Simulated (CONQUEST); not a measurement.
GeAs under changes of volume

One of the cells (21.107 Å³/atom); the others are scaled copies at fixed shape and fractional positions:

```
CELL_PARAMETERS angstrom
3.73319 0.00000 0.00000
0.00000 3.73319 0.00000
0.00000 0.00000 6.05807
ATOMIC_POSITIONS crystal
As 0.00000 0.00000 0.41595
As 0.50000 0.50000 0.91595
Ge 0.00000 0.00000 0.99805
Ge 0.50000 0.50000 0.49805
```

Measurements of this composition are mostly on another form, of space group No. 12.

```yaml
Program: CONQUEST 1.3
Functional: PBE
Potentials_or_basis: PseudoDojo NC PBE, DZP, grid of 36 × 36 × 60 points
k_mesh: 7 × 7 × 5
Occupations: fermi-dirac, width 0.05 eV
Spin: no spin polarisation
```

| volume (Å³/atom) | energy over the lowest point (meV/atom) | pressure (GPa) | largest force (eV/Å) |
| --- | --- | --- | --- |
| 19.841 | ? | ? | ? |
| 20.263 | 15.36 | 4.6 | 0.144 |
| 20.685 | 5.80 | 2.7 | 0.095 |
| 21.107 | 0.98 | 1.1 | 0.048 |
| 21.530 | 0.00 | -0.3 | 0.009 |
| 21.952 | 2.34 | -1.5 | 0.046 |
| 22.374 | 8.09 | -2.8 | 0.091 |

What does the run at 19.841 Å³/atom give?

Energy over the lowest point 29.85 meV/atom; pressure 6.5 GPa; largest force 0.207 eV/Å.

Worked out: A Birch-Murnaghan fit of order 3 (a polynomial in V^(-2/3)) to the other rows has its minimum at 21.43 Å³/atom with B0 = V·E''(V) = 69 GPa and B' = 5.3 at fixed shape and positions, which overstates the stiffness. It gives 29.86 meV/atom at 19.841 Å³/atom, against the run's 29.85, and -dE/dV = 6.6 GPa, against 6.5.

Energies are extrapolated to zero smearing.

Caveats: the basis of atomic orbitals isn't converged, which shifts pressures, moduli and gaps.

Time and hardware: 7 timed runs behind this (PBE equation of state) needed 34 to 41 s of wall time each (median 39 s), on one thread of Intel Xeon 6975P-C (Granite Rapids). Launch command: `Conquest`. The hosts were shared, so the times are rough.
